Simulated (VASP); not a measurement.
**MgTl under changes of volume**

One of the cells (24.354 Å³/atom); the others are scaled copies at fixed shape and fractional positions:

```xyz
2
Lattice="3.6520 0.0000 0.0000 0.0000 3.6520 0.0000 0.0000 0.0000 3.6520" Properties=species:S:1:pos:R:3 pbc="T T T"
Tl    1.8260    1.8260    1.8260
Mg    0.0000    0.0000    0.0000
```

* Program: VASP 6.6.1
* Functional: PBE
* Potentials or basis: VASP PAW PBE potentials, release 64 (Tl_d, Mg)
* Cutoff: 520 eV
* k mesh: 7 × 7 × 7
* Occupations: fermi-dirac, width 0.05 eV
* Spin: no spin polarisation

```tsv
volume (Å³/atom)	energy over the lowest point (meV/atom)	pressure (GPa)
22.444	?	?
22.922	14.57	3.1
23.399	6.87	2.1
24.354	0.00	0.3
24.832	0.25	-0.4
25.309	2.55	-1.0
```

Question: What does the run at 22.444 Å³/atom give?

Answer: Energy over the lowest point 25.58 meV/atom; pressure 4.2 GPa.

Worked out: A Birch-Murnaghan fit of order 3 (a polynomial in V^(-2/3)) to the other rows has its minimum at 24.54 Å³/atom with B0 = V·E''(V) = 39 GPa and B' = 5.1. It gives 25.64 meV/atom at 22.444 Å³/atom, against the run's 25.58, and -dE/dV = 4.3 GPa, against 4.2.

Energies are extrapolated to zero smearing.

Timing: 6 timed runs behind this (PBE equation of state; inputs of 2 atoms) took 10 to 16 s of wall time each (median 12 s), on one MPI rank of Intel Xeon Platinum 8488C (Sapphire Rapids). Launch command: `mpirun -np 1 vasp_std > vasp.out`. The hosts were shared with other jobs.
